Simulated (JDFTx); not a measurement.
# Ti2AlC (P1) in JDFTx: single point with PBEsol

Aim: the single point of Ti2AlC with PBEsol.

Program: JDFTx 1.7.0 (patched build). These are calculated values, not measurements. Logs are shortened: lines on timing, memory, paths and dates and some standing lists are left out, and cuts for length are marked. The log counts tension as positive stress, the text compression.

## (1) The cell of the first run

The typed cell holds 8 atoms: a = 3.057 Å, b = 3.057 Å, c = 13.686 Å, α = 90.00°, β = 90.00°, γ = 120.00°.

The cell comes from a database or a generator and needn't be the stable form of this composition.

## (2) Single point, PBEsol (atoms moved at random, drawn with an rms of 0.05 Å)

File Ti2AlC.in:

```
lattice \
    5.7777400695    -2.8888700348     0.0000000000 \
    0.0000000000     5.0036696767     0.0000000000 \
    0.0000000000     0.0000000000    25.8627543062
coords-type Lattice
ion Ti     0.3218650000     0.6432060000     0.4130580000 1
ion Ti     0.6625410000     0.3255940000     0.9165890000 1
ion Ti     0.6639560000     0.3381060000     0.5833470000 1
ion Ti     0.3408090000     0.6782060000     0.0852600000 1
ion Al     0.6730910000     0.3410060000     0.2472880000 1
ion Al     0.3638670000     0.6823600000     0.7499790000 1
ion C      0.0130160000    -0.0017010000     0.5002580000 1
ion C     -0.0033540000     0.0058190000     0.0025680000 1

ion-species pseudo/Ti.upf
ion-species pseudo/Al.upf
ion-species pseudo/C.upf
elec-cutoff 42 336
elec-ex-corr gga-PBEsol
kpoint-folding 10 10 2
elec-smearing Fermi 0.0018374661
elec-n-bands 40
electronic-SCF nIterations 100 energyDiffThreshold 1e-09
electronic-minimize nIterations 30 energyDiffThreshold 1e-7
converge-empty-states yes
forces-output-coords Cartesian

dump-name run.$VAR
dump End Ecomponents EigStats BandEigs Kpoints Forces Stress ElecDensity Dtot KEdensity
```

Potentials or basis: PseudoDojo-SR-PBEsol-0.4.1-standard with smoothed tails.

The run is started by

```console
jdftx -c 1 -i Ti2AlC.in -o Ti2AlC.out
```

Log:

```text
*************** JDFTx 1.7.0 (patched build) ***************

Input parsed successfully to the following command list (including defaults):
[... the input with its defaults ...]

---------- Setting up symmetries ----------

Found 24 point-group symmetries of the bravais lattice
Found 1 space-group symmetries with basis
Applied RMS atom displacement 0 bohrs to make symmetries exact.

---------- Initializing the Grid ----------
R =
[      5.77774     -2.88887            0  ]
[            0      5.00367            0  ]
[            0            0      25.8628  ]
unit cell volume = 747.69
G =
[    1.08748   0.627858         -0  ]
[          0    1.25572          0  ]
[          0         -0   0.242943  ]
Minimum fftbox size, Smin = [  48  48  216  ]
Chosen fftbox size, S = [  48  48  216  ]

---------- Initializing tighter grid for wavefunction operations ----------
R =
[      5.77774     -2.88887            0  ]
[            0      5.00367            0  ]
[            0            0      25.8628  ]
unit cell volume = 747.69
G =
[    1.08748   0.627858         -0  ]
[          0    1.25572          0  ]
[          0         -0   0.242943  ]
Minimum fftbox size, Smin = [  36  36  152  ]
Chosen fftbox size, S = [  36  36  160  ]

---------- Exchange Correlation functional ----------
Initalized PBEsol GGA exchange.
Initalized PBEsol GGA correlation.

---------- Setting up pseudopotentials ----------
Width of ionic core gaussian charges (only for fluid interactions / plotting) set to 0

Reading pseudopotential file 'pseudo/Ti.upf':
  'Ti' pseudopotential, 'PBESOL' functional
  Generated using ONCVPSP code by D. R. Hamann
  12 valence electrons, 4 orbitals, 6 projectors, 1001 radial grid points, with lMax = 2
    3S    l: 0   occupation:  2.0   eigenvalue: -2.295026
    3P    l: 1   occupation:  6.0   eigenvalue: -1.424955
    3D    l: 2   occupation:  2.0   eigenvalue: -0.157121
    4S    l: 0   occupation:  2.0   eigenvalue: -0.164537
  Core radius for overlap checks: 1.61 bohrs.

Reading pseudopotential file 'pseudo/Al.upf':
  'Al' pseudopotential, 'PBESOL' functional
  Generated using ONCVPSP code by D. R. Hamann
  3 valence electrons, 2 orbitals, 6 projectors, 1001 radial grid points, with lMax = 2
    3S    l: 0   occupation:  2.0   eigenvalue: -0.283523
    3P    l: 1   occupation:  1.0   eigenvalue: -0.098840
  Core radius for overlap checks: 1.74 bohrs.

Reading pseudopotential file 'pseudo/C.upf':
  'C' pseudopotential, 'PBESOL' functional
  Generated using ONCVPSP code by D. R. Hamann
  4 valence electrons, 2 orbitals, 4 projectors, 1001 radial grid points, with lMax = 1
    2S    l: 0   occupation:  2.0   eigenvalue: -0.501565
    2P    l: 1   occupation:  2.0   eigenvalue: -0.192331
  Core radius for overlap checks: 1.21 bohrs.
[... 38 lines left out ...]
	FillingsUpdate:  mu: +0.453410085  nElectrons: 62.000000
	FillingsUpdate:  mu: +0.438021145  nElectrons: 62.000000
SCF: Cycle:  0   F: -248.975841995709914   dF: -2.152e-01   |Residual|: 1.753e-01   |deigs|: 7.920e-03
	FillingsUpdate:  mu: +0.429283764  nElectrons: 62.000000
SCF: Cycle:  1   F: -248.992967010606634   dF: -1.713e-02   |Residual|: 8.691e-02   |deigs|: 1.423e-02
	FillingsUpdate:  mu: +0.421195779  nElectrons: 62.000000
SCF: Cycle:  2   F: -248.999010542832252   dF: -6.044e-03   |Residual|: 2.581e-02   |deigs|: 1.410e-02
	FillingsUpdate:  mu: +0.422685130  nElectrons: 62.000000
SCF: Cycle:  3   F: -248.999849861237408   dF: -8.393e-04   |Residual|: 1.406e-02   |deigs|: 3.170e-03
	FillingsUpdate:  mu: +0.422684777  nElectrons: 62.000000
SCF: Cycle:  4   F: -249.000313880083922   dF: -4.640e-04   |Residual|: 9.684e-03   |deigs|: 7.635e-04
	FillingsUpdate:  mu: +0.422068452  nElectrons: 62.000000
SCF: Cycle:  5   F: -249.000730266370539   dF: -4.164e-04   |Residual|: 3.183e-03   |deigs|: 1.016e-03
	FillingsUpdate:  mu: +0.421578857  nElectrons: 62.000000
SCF: Cycle:  6   F: -249.000820019273618   dF: -8.975e-05   |Residual|: 2.993e-03   |deigs|: 9.244e-04
	FillingsUpdate:  mu: +0.421695872  nElectrons: 62.000000
SCF: Cycle:  7   F: -249.000858567845370   dF: -3.855e-05   |Residual|: 1.277e-03   |deigs|: 2.392e-04
[... 73 lines left out ...]
SCF: Cycle: 44   F: -249.000937826056173   dF: -3.023e-09   |Residual|: 3.319e-06   |deigs|: 8.284e-07
	FillingsUpdate:  mu: +0.421625837  nElectrons: 62.000000
SCF: Cycle: 45   F: -249.000937828507432   dF: -2.451e-09   |Residual|: 7.011e-06   |deigs|: 1.060e-06
	FillingsUpdate:  mu: +0.421625998  nElectrons: 62.000000
SCF: Cycle: 46   F: -249.000937830450226   dF: -1.943e-09   |Residual|: 5.249e-06   |deigs|: 9.705e-07
	FillingsUpdate:  mu: +0.421626175  nElectrons: 62.000000
SCF: Cycle: 47   F: -249.000937832058327   dF: -1.608e-09   |Residual|: 1.947e-06   |deigs|: 1.270e-06
	FillingsUpdate:  mu: +0.421626209  nElectrons: 62.000000
SCF: Cycle: 48   F: -249.000937833166518   dF: -1.108e-09   |Residual|: 1.366e-06   |deigs|: 7.556e-07
	FillingsUpdate:  mu: +0.421626222  nElectrons: 62.000000
SCF: Cycle: 49   F: -249.000937834181940   dF: -1.015e-09   |Residual|: 1.875e-06   |deigs|: 1.207e-06
	FillingsUpdate:  mu: +0.421626237  nElectrons: 62.000000
SCF: Cycle: 50   F: -249.000937835001054   dF: -8.191e-10   |Residual|: 2.787e-06   |deigs|: 1.275e-06
	FillingsUpdate:  mu: +0.421626254  nElectrons: 62.000000
SCF: Cycle: 51   F: -249.000937835665155   dF: -6.641e-10   |Residual|: 3.249e-06   |deigs|: 8.616e-07
SCF: Converged (|Delta E|<1.000000e-09 for 2 iters).

Setting wave functions to eigenvectors of Hamiltonian
Converging empty states (this may take a while):
EmptyStates: None of the convergence criteria satisfied.
|deigs|: 3.325e-05

# Stress tensor in Cartesian coordinates [Eh/a0^3]:
[  0.000118409   3.0922e-06 -5.55611e-06  ]
[   3.0922e-06  0.000114028  4.83772e-05  ]
[ -5.55611e-06  4.83772e-05  0.000121555  ]

# Ionic positions in lattice coordinates:
ion Ti   0.321865000000000   0.643206000000000   0.413058000000000 1
ion Ti   0.662541000000000   0.325594000000000   0.916589000000000 1
ion Ti   0.663956000000000   0.338106000000000   0.583347000000000 1
ion Ti   0.340809000000000   0.678206000000000   0.085260000000000 1
ion Al   0.673091000000000   0.341006000000000   0.247288000000000 1
ion Al   0.363867000000000   0.682360000000000   0.749979000000000 1
ion C   0.013016000000000  -0.001701000000000   0.500258000000000 1
ion C  -0.003354000000000   0.005819000000000   0.002568000000000 1

# Forces in Cartesian coordinates:
force Ti   0.005037168874130   0.012151147856257   0.014596008329435 1
force Ti  -0.001379614272660   0.007908051198718   0.009917251579820 1
force Ti   0.010932555728338  -0.003925696301556  -0.007379962952878 1
force Ti  -0.004016928762854  -0.004570701665282  -0.008823375804056 1
force Al  -0.000214723126662  -0.001449360311172   0.005019675738502 1
force Al  -0.003226075476338  -0.001913051308107   0.000509592229151 1
force C  -0.014267842532885  -0.005554856644207  -0.006918908378836 1
force C   0.007133942599515  -0.002642661829180  -0.006919806316665 1

# Energy components:
   Eewald =     -148.3328096623026511
       EH =       87.1762969192998014
     Eloc =     -257.5709445733052689
      Enl =        2.5556089918235636
      Exc =      -41.0205219155367473
 Exc_core =        5.0739738018827394
       KE =      103.1183313069344649
-------------------------------------
     Etot =     -249.0000651312040532
       TS =        0.0008727044611004
-------------------------------------
        F =     -249.0009378356651553

IonicMinimize: Iter:   0  F: -249.000937835665155  |grad|_K:  7.311e-03
IonicMinimize: None of the convergence criteria satisfied after 0 iterations.

#--- Lowdin population analysis ---
# oxidation-state Ti +0.724 +0.723 +0.722 +0.713
# oxidation-state Al -0.476 -0.476
# oxidation-state C -0.802 -0.798

Dumping 'run.eigStats' ...
	eMin: -1.648255 at state 1 ( [ +0.000000 +0.000000 +0.500000 ] spin 0 )
	HOMO: +0.421590 at state 66 ( [ +0.300000 -0.300000 +0.000000 ] spin 0 )
	mu  : +0.421626
	LUMO: +0.421780 at state 6 ( [ +0.000000 +0.300000 +0.000000 ] spin 0 )
	eMax: +0.546354 at state 92 ( [ +0.500000 +0.000000 +0.000000 ] spin 0 )
	HOMO-LUMO gap: +0.000190
	Optical gap  : +0.004814 at state 88 ( [ +0.400000 -0.200000 +0.000000 ] spin 0 )
WARNING: the last solve of the electrons (or of bands or displaced states from it) ended unconverged.
Done!
```

Wall time 58 min (1 thread of Intel Xeon 6975P-C (Granite Rapids), shared host); peak memory 2.6 GiB.

What came out:

- Free energy: -6775.6607 eV
- Pressure: -3.5 GPa
- Largest force: 1.010 eV/Å
- Band gap on the k mesh: none (metal or under the smearing width)
- Loewdin charges: Ti +0.72, +0.71; Al -0.48; C -0.80 e

Forces in eV/Å, atoms in the order of the input:
```
Ti   0.259  0.625  0.751
Ti  -0.071  0.407  0.510
Ti   0.562 -0.202 -0.379
Ti  -0.207 -0.235 -0.454
Al  -0.011 -0.075  0.258
Al  -0.166 -0.098  0.026
C   -0.734 -0.286 -0.356
C    0.367 -0.136 -0.356
```

Levels at points of the mesh, in eV from the Fermi level:
| k point | band 30 | band 31 | band 32 | band 33 | band 34 | band 35 |
| --- | --- | --- | --- | --- | --- | --- |
| (0.00, 0.00, 0.00) | 0.62 | 0.91 | 0.92 | 0.95 | 0.96 | 1.75 |
| (0.00, 0.00, 0.50) | 0.51 | 0.91 | 0.92 | 0.94 | 0.96 | 1.75 |
| (0.00, 0.50, 0.00) | -1.25 | -0.76 | -0.71 | 1.63 | 2.12 | 2.18 |
| (0.00, 0.50, 0.50) | -1.25 | -0.76 | -0.71 | 1.87 | 1.93 | 2.27 |
| (0.50, 0.00, 0.00) | -1.26 | -0.75 | -0.68 | 1.60 | 2.12 | 2.19 |
| (0.50, 0.00, 0.50) | -1.25 | -0.75 | -0.68 | 1.84 | 1.92 | 2.29 |
| (0.50, 0.50, 0.00) | -1.22 | -0.76 | -0.75 | 1.64 | 2.12 | 2.19 |
| (0.50, 0.50, 0.50) | -1.22 | -0.76 | -0.74 | 1.88 | 1.92 | 2.27 |

Caveat: the empty levels aren't tightly converged.
